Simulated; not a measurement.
A crystal relaxed with r2SCAN has space group P6_3mc (No. 186) and a = 4.029 Å, c = 6.454 Å.

```csv
atom,site,x,y,z
Xx,2b,0.6667,0.3333,0.4971
S,2b,0.3333,0.6667,0.3779
```

The r2SCAN gap is direct at Γ: 4.15 eV. With HSE06 the gap is 4.53 eV and direct, at Γ. Meshes: r2SCAN 12×12×4, HSE06 6×6×4. r2SCAN's ε∞ is 3.7 along x and y, 3.8 along z.

**Question.** Which element is Xx?
A. Zn
B. Mg
C. Cd
D. Ba

**Answer.** B. Xx is Mg: MgS (P6_3mc) from a database of computed structures. Mg has 4 S at 2.45–2.46 Å; S has 4 Mg at 2.45–2.46 Å.

No spin polarisation and no zero-point or thermal motion.

The meshes of the hybrids are coarse, so their gaps aren't converged to the digits shown.

Time and hardware: 8 timed runs behind this (inputs of 4 atoms) took 7.2 s to 1.7 min of wall time each (median 16 s), on 2 threads of Arm Neoverse V1. The hosts were shared with other jobs. The program was a development build.
